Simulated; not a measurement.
## Polymorphs of Sb2Rh

All numbers below come from DFT PBE, scalar-relativistic, plane waves, PAW. All cells share a 420 eV cutoff and Γ-centred k meshes spaced at most 0.3 Å⁻¹ (0.19 for metals, 2π included).

All energies are static (0 K, no zero-point motion). The comparison covers the computed candidates alone. For metals, differences of a few meV/atom aren't resolved. Spin–orbit coupling is left out. No run is spin-polarised.

| # | started from | space group | atoms | V (Å³/atom) | ΔE (meV/atom) | gap on mesh (eV) | rattle test |
| --- | --- | --- | --- | --- | --- | --- | --- |
| 1 | database cell | P2_1/c (No. 14) | 12 | 22.6 | 0 | 0.00 | - |
| 2 | fluorite type | Fm-3m (No. 225) | 3 | 22.8 | 144 | 0.00 | returns |
| 3 | MoSi2 (C11b) type, changed | I4/mmm (No. 139) | 3 | 22.5 | 228 | 0.00 | - |

The lowest structure: Space group P2_1/c (No. 14), monoclinic, a = 6.707 Å, b = 6.648 Å, c = 6.785 Å, β = 116.4°. Sb on Wyckoff site e (4 atoms of the primitive cell) is coordinated by 3 Rh at 2.69–2.71 Å and 1 Sb at 2.90 Å; Sb on Wyckoff site e (4 atoms of the primitive cell) has 3 Rh at 2.62–2.64 Å and 1 Sb at 2.90 Å; Rh is coordinated by 6 Sb at 2.62–2.71 Å and 1 Rh at 3.14 Å. Its energy against the elements is -0.45 eV/atom. Formation energies are uncorrected and refer to the lowest elemental structures computed at the same level.

```
Sb Rh
1.0
     6.70719    0.00000    0.00000
     0.00000    6.64802    0.00000
    -3.01698    0.00000    6.07726
Sb Rh
8 4
Cartesian
  -0.1159 4.2332 2.2673
  5.3146 0.9092 0.7713
  3.8061 2.4148 3.8099
  -1.6244 5.7388 5.3059
  1.7821 2.4037 1.0673
  3.4166 5.7277 1.9713
  1.9081 4.2444 5.0100
  0.2736 0.9204 4.1059
  0.9550 6.6449 1.7476
  4.2437 3.3209 1.2910
  2.7353 0.0031 4.3296
  -0.5535 3.3271 4.7862
```

The second: Space group Fm-3m (No. 225), cubic, a = 6.490 Å. Sb has 4 Rh at 2.81 Å and 6 Sb at 3.25 Å; Rh is coordinated by 8 Sb at 2.81 Å.

Cost: 4 runs of about 13 core-minutes in all, on Intel Xeon Platinum 8375C (Ice Lake), Intel Xeon 6975P-C (Granite Rapids) (shared hosts).